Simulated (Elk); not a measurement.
**GaAs (F-43m): loss function against momentum transfer**

```
CELL_PARAMETERS angstrom
0.00000 2.82685 2.82685
2.82685 0.00000 2.82685
2.82685 2.82685 0.00000
ATOMIC_POSITIONS crystal
Ga 0.00000 0.00000 0.00000
As 0.75000 0.75000 0.75000
```

Conventional cell: a = 5.654 Å, b = 5.654 Å, c = 5.654 Å, α = 90.00°, β = 90.00°, γ = 90.00°. Around Ga (atom 1) lie 4 As at 2.45 Å. As (atom 2) is surrounded by 4 Ga at 2.45 Å.

Computed, not measured; unless marked otherwise by LDA, all-electron APW+lo in Elk 11.2.3 with local patches, scalar-relativistic. k mesh 8×8×8, line width of 0.136 eV, RKmax 7.5. Cell and positions are as listed in the database, not relaxed.

Random-phase approximation with local fields up to 2.2 bohr⁻¹ and an energy cutoff (emaxrf) of 41 eV, q along [111], window to 30 eV, curves smoothed by a further Gaussian of 0.3 eV.

Where does the highest loss peak inside the window lie at each momentum transfer?

| q (Å⁻¹) | peak (eV) | height |
| --- | --- | --- |
| 0.241 | 15.58 | 3.00 |
| 0.481 | 15.73 | 2.26 |
| 0.722 | 17.86 | 2.05 |

The highest peak can change from one feature to another as q grows.

Tabulate −Im 1/ε(q, E).

| E (eV) | q = 0.24 | q = 0.48 | q = 0.72 |
| --- | --- | --- | --- |
| 0.8 | 0.002 | 0.001 | 0.001 |
| 1.4 | 0.004 | 0.002 | 0.002 |
| 2.0 | 0.010 | 0.004 | 0.003 |
| 2.6 | 0.024 | 0.010 | 0.007 |
| 3.2 | 0.044 | 0.024 | 0.014 |
| 3.8 | 0.056 | 0.042 | 0.027 |
| 4.4 | 0.059 | 0.053 | 0.044 |
| 5.0 | 0.065 | 0.071 | 0.057 |
| 5.6 | 0.086 | 0.092 | 0.072 |
| 6.2 | 0.114 | 0.104 | 0.092 |
| 6.8 | 0.123 | 0.113 | 0.102 |
| 7.4 | 0.179 | 0.128 | 0.127 |
| 8.0 | 0.212 | 0.143 | 0.150 |
| 8.6 | 0.222 | 0.189 | 0.178 |
| 9.2 | 0.243 | 0.268 | 0.216 |
| 9.8 | 0.294 | 0.354 | 0.217 |
| 10.4 | 0.399 | 0.347 | 0.261 |
| 11.0 | 0.476 | 0.358 | 0.332 |
| 11.6 | 0.522 | 0.457 | 0.406 |
| 12.2 | 0.632 | 0.580 | 0.485 |
| 12.8 | 0.951 | 0.726 | 0.551 |
| 13.4 | 1.281 | 0.887 | 0.664 |
| 14.0 | 1.686 | 1.161 | 0.811 |
| 14.6 | 2.240 | 1.619 | 0.964 |
| 15.2 | 2.834 | 2.131 | 1.155 |
| 15.8 | 2.935 | 2.262 | 1.404 |
| 16.4 | 2.317 | 2.239 | 1.598 |
| 17.0 | 2.024 | 2.188 | 1.768 |
| 17.6 | 1.871 | 2.097 | 1.995 |
| 18.2 | 1.591 | 1.920 | 1.939 |
| 18.8 | 1.229 | 1.369 | 1.544 |
| 19.4 | 1.155 | 1.325 | 1.443 |
| 20.0 | 1.031 | 1.207 | 1.483 |
| 20.6 | 0.992 | 1.139 | 1.469 |
| 21.2 | 0.811 | 0.970 | 1.335 |
| 21.8 | 0.625 | 0.737 | 1.016 |
| 22.4 | 0.563 | 0.665 | 0.819 |
| 23.0 | 0.520 | 0.611 | 0.758 |
| 23.6 | 0.442 | 0.541 | 0.701 |
| 24.2 | 0.407 | 0.464 | 0.638 |
| 24.8 | 0.355 | 0.413 | 0.556 |
| 25.4 | 0.309 | 0.351 | 0.452 |
| 26.0 | 0.296 | 0.306 | 0.386 |
| 26.6 | 0.266 | 0.285 | 0.339 |
| 27.2 | 0.279 | 0.306 | 0.348 |
| 27.8 | 0.293 | 0.314 | 0.359 |
| 28.4 | 0.279 | 0.308 | 0.333 |
| 29.0 | 0.255 | 0.270 | 0.289 |
| 29.6 | 0.196 | 0.196 | 0.219 |

Keep in mind: semilocal gaps are low, and what follows the gap (onsets, screening, light masses) shifts with it; filled d bands lie too high at this level, so their transitions start too early; this read-out of Elk was held against a second program or published values on a few crystals only; spectra summed at the mesh points alone; local fields cut at few waves; the k mesh is coarse, so small wiggles aren't features, and a higher peak can lie above the window.

Time and hardware: 3 timed runs behind this (inputs of 2 atoms) took 9.4 to 9.6 min of wall time each, on one thread of Arm Neoverse V1. Launch command: `OMP_NUM_THREADS=1 elk`. The hosts were shared, so the times are rough.
